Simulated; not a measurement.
SiO2 and a variant

Base: a Materials Project structure (computed, not necessarily an observed phase) whose atoms were relaxed with PBE, the cell held.

```
Si O
1.0
     4.93078    0.00000    0.00000
     0.00000    8.17971    0.00000
    -2.37805    0.00000    4.40403
Si O
4 8
Direct
  0.57348 0.93803 0.34443
  0.75404 0.56344 0.31040
  0.42652 0.43803 0.65557
  0.24596 0.06344 0.68960
  0.44696 0.94366 0.59087
  0.64926 0.75072 0.30466
  0.11990 0.55032 0.54650
  0.69642 0.50893 0.97530
  0.55304 0.44366 0.40913
  0.35074 0.25072 0.69534
  0.88010 0.05032 0.45350
  0.30358 0.00893 0.02470
```

Atoms are numbered from 1 in the order listed; like atoms form one site, named after its first atom.

All values are calculated (DFT, PBE, plane waves and PAW (field gradients read without the response of the frozen cores, which leaves them typically 4 to 6 % off), scalar-relativistic, 420 eV cutoff, Γ-centred 5×3×5 k-points, Fermi–Dirac smearing 0.02 eV), not measured.

Task: Variant: atom 12 (O) moved by 0.05 Å along (0.000, 0.050, 0.000) Å. What happens to the gradients (10²¹ V/m²)?

Result: 

| site | atoms | V_zz base | η base | V_zz variant | η variant |
| --- | --- | --- | --- | --- | --- |
| Si1 | 1 | 0.40 | 0.61 | -0.47 | 0.43 |
| Si3 | 3 | 0.40 | 0.61 | 0.37 | 0.70 |
| Si2 | 2 | 0.36 | 0.32 | 0.39 | 0.29 |
| Si4 | 4 | 0.36 | 0.32 | 0.55 | 0.68 |
| O5 | 5 | 9.51 | 0.26 | 9.55 | 0.26 |
| O9 | 9 | 9.51 | 0.26 | 9.50 | 0.26 |
| O6 | 6 | 10.82 | 0.04 | 10.86 | 0.05 |
| O10 | 10 | 10.82 | 0.04 | 10.80 | 0.03 |
| O7 | 7 | 9.87 | 0.19 | 9.88 | 0.19 |
| O11 | 11 | 9.87 | 0.19 | 9.84 | 0.20 |
| O8 | 8 | 9.58 | 0.25 | 9.58 | 0.25 |
| O12 | 12 | 9.58 | 0.25 | 9.55 | 0.28 |

The largest change of V_zz along a kept axis is on Si4, from 0.36 to 0.55. The whole tensor moves most on O12, by 0.55 along its most changed direction. On Si4 V_xx and V_yy change places (or their axes turn by over 50°), so the two values of η hide a larger change. On Si1 the largest principal value lies along another axis in the second run, so the two V_zz can't be compared directly. The number of symmetry-distinct sites goes from 6 to 12.

For the variant: The atoms aren't relaxed after the move (largest force 1.0 eV/Å).

Time and hardware: of two timed runs behind this (inputs of 12 atoms), the shorter needed 22 s of wall time and the longer 44 s, on one thread of Intel Xeon Platinum 8488C (Sapphire Rapids). Launch command: `dft run input.yaml --threads 1 --pin off --max-ram 3072MiB --backend cpu --events-out ev --progress --plain --runs-dir out`. The hosts were shared with other jobs. The program was a development build.
